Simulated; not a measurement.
The computed numbers are results of r²SCAN, scalar-relativistic (no spin polarisation) in a plane-wave PAW code at 500 eV, Γ-centred 10×10×10 mesh, 0.05 eV Gaussian smearing; PAW files: the program's generated set soft_2.

A compound LaXGe has these computed properties.

```json
{
  "Space group": "I4_1md (No. 109)",
  "Conventional cell": "a = 4.292 Å, b = 4.292 Å, c = 15.029 Å, α = 90.00°, β = 90.00°, γ = 90.00°",
  "Volume": "23.07 Å³/atom",
  "Band gap": "zero (metallic)",
  "Density of states at the Fermi level": "0.58 states/(eV·atom)",
  "Bader charges": "Ge -0.33; La 1.66; X -1.33 e",
  "f electrons (orthogonalised atomic orbitals)": "La 0.20",
  "Formation energy from the elements (0 K, uncorrected)": "-1.21 eV/atom",
  "Bulk modulus (Birch–Murnaghan)": "107 GPa",
  "Pressure derivative B0′": "4.4"
}
```

Sites: Ge on 4a, La on 4a, X on 4a.

Which element is X?
A. Au
B. Hg
C. Ir
D. Pt

D. X is Pt, so the compound is LaPtGe.

The chain of runs began from a structure of the Materials Project database, expanded in volume; all values here are this work's own. Such entries can be computed or ordered models and not known phases.

Spin–orbit coupling, which matters for such heavy elements, is left out.

Wall-clock times with 6 atoms in the input, where recorded: r2SCAN fixed-volume relaxation (5 runs), 1.9 to 3.1 min each; r2SCAN single point, 3.2 min. They ran on 4 threads of AMD EPYC 7R43 (Zen 3). This isn't a like-for-like benchmark. The hosts were shared with other jobs. The program was a development build.
